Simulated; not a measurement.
Runs of the program on CaSe. The structure is cubic, space group Fm-3m (No. 225). Conventional cell: a = 5.912 Å, b = 5.912 Å, c = 5.912 Å, α = 90.00°, β = 90.00°, γ = 90.00°. Around Se (site symmetry m-3m) lie 6 Ca at 2.96 Å. Ca (site symmetry m-3m) has 6 Se at 2.96 Å as nearest neighbours.

```tsv
task	level	cutoff (eV)	gap on the mesh (eV)	pressure (GPa)	V0 of scaled cells (Å³/atom)	B0 (GPa)
band structure	r2SCAN	171	(a)	0.6	-	-
equation of state	PBEsol	-	-	-	25.26	52
band structure	LDA	170	(b)	-3.1	-	-
equation of state	r2SCAN	-	-	-	26.12	52
```

Alike in all rows: potentials or basis all-electron LAPW, scalar-relativistic; no spin polarisation; cell as given; k mesh 8 × 8 × 8; smearing fermi-dirac 0.05 eV; basis error allowed 0.001 eV/atom.

Estimate the missing entries.

(a) 2.49; (b) 1.87.

A k mesh can miss the band edges, and the runs leave out spin-orbit coupling on Se.

Cost: 4 timed runs behind this (inputs of 2 atoms) took 7.9 to 57 s of wall time each, on one thread of AMD EPYC 7R43 (Zen 3) or Arm Neoverse V1. The hosts were shared, so the times are rough. The program was a development build.
